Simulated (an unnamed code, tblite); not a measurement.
# NaHO with GFN2-xTB from a Python script

These are simulated results from tblite 0.8.0, not measurements. The cell began as a database structure and was relaxed with r2SCAN in plane waves (unnamed code). It may be hypothetical. All runs are without spin polarisation.

It is orthorhombic, Cmcm (No. 63); a = 3.382 Å, b = 11.039 Å, c = 3.369 Å in the conventional setting, 10.48 Å³ an atom. Na has 5 O at 2.29–2.41 Å; H has 1 O at 0.96 Å; O has 1 H at 0.96 Å and 5 Na at 2.29–2.41 Å.


run.py reads:

```python
import json
from ase import Atoms
from ase.build import make_supercell
from ase.units import Bohr, GPa, Hartree
from tblite.interface import Calculator

atoms = Atoms(['Na', 'Na', 'H', 'H', 'O', 'O'],
              cell=[[3.37534408, 0.0, -0.20558969], [0.0, 3.36902346, 0.0], [-1.34639659, 0.0, 5.61159485]],
              scaled_positions=[[0.848245959, 0.0, 0.631081162], [0.170856041, 0.5, 0.274694505], [0.553972134, 0.0, 0.042495173], [0.465129866, 0.5, 0.863280493], [0.642208549, 0.0, 0.216697625], [0.376893451, 0.5, 0.689078042]],
              pbc=True)
cluster = make_supercell(atoms, [[3, 0, 0], [0, 3, 0], [0, 0, 2]])
calc = Calculator('GFN2-xTB', cluster.numbers, cluster.positions / Bohr, lattice=cluster.cell[:] / Bohr, periodic=cluster.pbc)
calc.set('temperature', 0.02 / Hartree)
calc.set('max-iter', 150)
res = calc.singlepoint()
levels = res.get('orbital-energies') * Hartree
nv = round(res.get('orbital-occupations').sum() / 2)
cells = len(cluster) // len(atoms)
out = {'energy_per_cell': res.get('energy') * Hartree / cells, 'homo': levels[nv - 1], 'lumo': levels[nv],
       'stress': (-res.get('virial') * Hartree / cluster.get_volume() / GPa).tolist(), 'charges': res.get('charges')[:len(atoms)].tolist(), 'electrons': 2 * nv / cells}
json.dump(out, open('results.json', 'w'))
for key, value in out.items():
    print(key, value)
```

Command: `python run.py`.

What it printed:

```
------------------------------------------------------------
  cycle        total energy    energy error   density error
------------------------------------------------------------
      1     -165.8648462662  -1.6665007E+02   3.9067666E-01
      2     -170.2425292199  -4.3776830E+00   2.6740542E-01
      3     -171.9308843336  -1.6883551E+00   2.1943302E-01
      4     -170.1466477198   1.7842366E+00   2.5524471E-01
      5     -172.0280776945  -1.8814300E+00   5.9537413E-02
      6     -172.0596589878  -3.1581293E-02   2.5072801E-02
      7     -172.0655870416  -5.9280538E-03   7.2926121E-02
      8     -172.0009499414   6.4637100E-02   3.0975630E-02
      9     -172.0443829621  -4.3433021E-02   3.1850910E-02
     10     -172.0656116470  -2.1228685E-02   3.3253800E-02
     11     -172.0685058339  -2.8941869E-03   3.6611924E-02
     12     -172.0677226528   7.8318112E-04   3.5483207E-02
     13     -172.0358267286   3.1895924E-02   3.2937090E-02
     14     -171.9576772572   7.8149471E-02   3.9124502E-02
     15     -172.0233423558  -6.5665099E-02   3.3136427E-02
     16     -171.9837378212   3.9604535E-02   3.4324655E-02
     17     -171.9743689104   9.3689107E-03   3.4212075E-02
     18     -172.0346930861  -6.0324176E-02   2.8141520E-02
     19     -172.0449889850  -1.0295899E-02   2.6104351E-02
     20     -172.0567980132  -1.1809028E-02   2.4032797E-02
     21     -172.0293570839   2.7440929E-02   2.4649994E-02
     22     -172.0541383423  -2.4781258E-02   2.1682615E-02
     23     -172.0451568854   8.9814569E-03   2.0664279E-02
     24     -172.0573673211  -1.2210436E-02   1.8403578E-02
     25     -172.0612107998  -3.8434787E-03   1.7029007E-02
     26     -172.0666724024  -5.4616026E-03   1.5402072E-02
     27     -172.0674216330  -7.4923054E-04   1.4890827E-02
     28     -172.0676541609  -2.3252794E-04   1.4211012E-02
     29     -172.0692332697  -1.5791088E-03   1.2644699E-02
     30     -172.0683160247   9.1724507E-04   1.1653683E-02
     31     -172.0685446420  -2.2861732E-04   1.0780809E-02
     32     -172.0689808304  -4.3618838E-04   1.0248539E-02
     33     -172.0685539578   4.2687256E-04   1.0180497E-02
     34     -172.0679289389   6.2501888E-04   1.0430711E-02
     35     -172.0686221497  -6.9321079E-04   9.7839560E-03
     36     -172.0695677440  -9.4559427E-04   8.2986282E-03
     37     -172.0693828624   1.8488158E-04   7.8312555E-03
     38     -172.0695045606  -1.2169818E-04   7.6968473E-03
     39     -172.0694760026   2.8557959E-05   7.6108768E-03
     40     -172.0694532111   2.2791510E-05   7.3221379E-03
     41     -172.0698663206  -4.1310950E-04   6.4396938E-03
     42     -172.0700012925  -1.3497187E-04   5.0290751E-03
     43     -172.0703392429  -3.3795037E-04   4.2012015E-03
     44     -172.0703700190  -3.0776111E-05   4.1081633E-03
     45     -172.0703131136   5.6905344E-05   4.1707309E-03
     46     -172.0703624359  -4.9322284E-05   4.0375069E-03
     47     -172.0704453747  -8.2938790E-05   3.7712052E-03
     48     -172.0706905114  -2.4513670E-04   2.7890013E-03
     49     -172.0707556660  -6.5154607E-05   1.8047115E-03
     50     -172.0708609531  -1.0528710E-04   1.4187074E-03
     51     -172.0708668127  -5.8595768E-06   1.3530411E-03
     52     -172.0707901685   7.6644148E-05   1.4905081E-03
     53     -172.0708553163  -6.5147776E-05   1.1685712E-03
     54     -172.0708436705   1.1645860E-05   1.0606603E-03
     55     -172.0708787224  -3.5051911E-05   9.5874625E-04
     56     -172.0708773388   1.3835381E-06   9.6470693E-04
     57     -172.0708598781   1.7460743E-05   8.6906748E-04
     58     -172.0709138446  -5.3966487E-05   6.4773613E-04
     59     -172.0709201241  -6.2795102E-06   5.6461285E-04
     60     -172.0709180447   2.0793686E-06   5.7427047E-04
     61     -172.0709155417   2.5030370E-06   5.8001346E-04
     62     -172.0709315265  -1.5984822E-05   3.8926485E-04
     63     -172.0709337027  -2.1761919E-06   3.5924051E-04
     64     -172.0709354781  -1.7754459E-06   3.2764302E-04
     65     -172.0709353602   1.1794052E-07   3.3118085E-04
     66     -172.0709337238   1.6363828E-06   3.2876138E-04
     67     -172.0709368058  -3.0820203E-06   2.8106940E-04
     68     -172.0709368712  -6.5382409E-08   2.7332391E-04
     69     -172.0709343643   2.5069062E-06   2.8970446E-04
     70     -172.0709350206  -6.5630920E-07   2.7164664E-04
     71     -172.0709377297  -2.7090880E-06   2.3012147E-04
     72     -172.0709388647  -1.1349540E-06   1.9809234E-04
     73     -172.0709392445  -3.7983318E-07   1.9145320E-04
     74     -172.0709387145   5.2997675E-07   2.0115269E-04
     75     -172.0709380691   6.4539165E-07   2.0749238E-04
     76     -172.0709347100   3.3591051E-06   2.2586859E-04
     77     -172.0709399856  -5.2756026E-06   1.3262641E-04
     78     -172.0709411452  -1.1595296E-06   1.0905980E-04
     79     -172.0709408391   3.0601819E-07   1.1429607E-04
     80     -172.0709406943   1.4485238E-07   1.1979427E-04
     81     -172.0709415451  -8.5078233E-07   1.0533425E-04
     82     -172.0709418186  -2.7349085E-07   9.8933569E-05
     83     -172.0709417816   3.6933983E-08   1.0184631E-04
     84     -172.0709417665   1.5170087E-08   1.0514083E-04
     85     -172.0709419042  -1.3778831E-07   9.6837989E-05
     86     -172.0709422342  -3.2991474E-07   8.3693541E-05
     87     -172.0709420658   1.6834514E-07   8.8738820E-05
     88     -172.0709423638  -2.9800634E-07   7.9689846E-05
     89     -172.0709428180  -4.5418568E-07   6.1545088E-05
     90     -172.0709428795  -6.1505261E-08   5.7345618E-05
     91     -172.0709428236   5.5890666E-08   6.1407843E-05
     92     -172.0709429234  -9.9738372E-08   5.3177912E-05
     93     -172.0709430379  -1.1457786E-07   4.3658058E-05
     94     -172.0709431158  -7.7856384E-08   3.7267392E-05
     95     -172.0709431313  -1.5481902E-08   3.6044448E-05
     96     -172.0709431271   4.1821409E-09   3.6077228E-05
     97     -172.0709431766  -4.9487767E-08   3.2137882E-05
     98     -172.0709432062  -2.9573897E-08   2.8724283E-05
     99     -172.0709431860   2.0181176E-08   3.0686627E-05
    100     -172.0709432149  -2.8903429E-08   2.7983590E-05
    101     -172.0709432457  -3.0847872E-08   2.3141653E-05
    102     -172.0709432620  -1.6317870E-08   1.9204952E-05
------------------------------------------------------------

energy_per_cell -260.12715892669064
homo -13.025633498620572
lumo -13.02561675524906
stress [[13.877133757168943, -0.001772666529072374, -0.1327499912862513], [-0.0017726665290721318, 14.085784624070284, -0.0004079245732868608], [-0.13274999128625006, -0.000407924573287133, 12.928524468026227]]
charges [0.503623432737583, 0.5036434726500187, 0.21037923083317, 0.21037519210043198, -0.7140399003105058, -0.7139591620973127]
electrons 16.0
```

The cycle table is in hartree for the whole cluster, and the lines after it are in eV (the energy for one cell). The printed stress is in GPa and positive in compression, and the pressure is its mean diagonal.

GFN2-xTB gives no gap at the points read. On the same cell, plane-wave PBE (unnamed code, 8×8×6 k points and the special points) gives a gap of 3.10 eV and r2SCAN a gap of 3.69 eV; on shared hosts these took about 11 and 29 core-seconds on the 6-atom cell. Semilocal gaps usually lie below measured ones. This method closes a gap that PBE finds, a failure in kind.

The same script was run on cells scaled at fixed shape and fractional coordinates:

```
volume (Å³/atom)  energy (meV/atom)  pressure (GPa, positive in compression)  gap (eV)
            9.22              146.6                                    24.68      0.00
            9.85               62.4                                    18.43      0.00
           10.48                0.0                                    13.63      0.00
           11.11              -46.0                                     9.94      0.00
           11.74              -79.1                                     7.06      0.00
```

The minimum lies beyond the largest of these volumes.

xTB was fitted mostly to molecules, and a small cluster samples few k points, so gaps, pressures and kinks along a curve can be far from a solid's.
